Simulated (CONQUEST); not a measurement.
The system is Sb2Au.

```
CELL_PARAMETERS angstrom
4.70650 0.00000 0.00000
0.00000 4.70650 0.00000
0.00000 0.00000 6.65600
ATOMIC_POSITIONS crystal
Au 0.00000 0.00000 0.00000
Au 0.50000 0.50000 0.50000
Sb 0.00000 0.50000 0.25000
Sb 0.50000 0.00000 0.75000
Sb 0.00000 0.50000 0.75000
Sb 0.50000 0.00000 0.25000
```

| Property | Result |
| --- | --- |
| Program | CONQUEST 1.3 |
| Task | single point |
| Functional | PBE |
| Potentials or basis | PseudoDojo NC PBE, DZP, grid cutoff 120 Ha |
| k mesh | 6 × 6 × 4 |
| Occupations | fermi-dirac, width 0.05 eV |
| Spin | no spin polarisation |

On this cell: pressure 10.5 GPa; largest force zero by symmetry; band gap on the k mesh none (metal or under the smearing width).

The same run follows on a disturbed copy (atoms moved at random, drawn with an rms of 0.05 Å):

```
Au Sb
1.0
     4.70650    0.00000    0.00000
     0.00000    4.70650    0.00000
     0.00000    0.00000    6.65600
Au Sb
2 4
Direct
  0.49602 0.49793 0.50290
  0.99602 0.99793 0.00290
  0.49521 0.99019 0.75518
  0.99521 0.49019 0.25518
  0.00402 0.48834 0.75107
  0.50402 0.98834 0.25107
```

Q: What changes?

A: The energy (extrapolated to zero smearing) moves by +3.0 meV/atom; pressure 10.6 GPa; largest force 0.271 eV/Å; band gap on the k mesh none (metal or under the smearing width).

Forces on the atoms (eV/Å):
```
Au   0.090 -0.222  0.001
Au   0.090 -0.222  0.001
Sb   0.114  0.072 -0.082
Sb   0.114  0.072 -0.082
Sb  -0.211  0.146  0.086
Sb  -0.211  0.146  0.086
```

The forces don't sum to zero, so they hold noise of the program's grid.

Caveats: the box holds several primitive cells, so bands are folded and the points are those of the box's own zone; the basis of atomic orbitals isn't converged, which shifts pressures, moduli and gaps; the run breaks the cell's symmetry a little (some runs).

Run times: two timed runs behind this (PBE single point) took 85 s of wall time each, on one thread of Intel Xeon Platinum 8488C (Sapphire Rapids). Launch command: `Conquest`. The hosts were shared, so the times are rough.
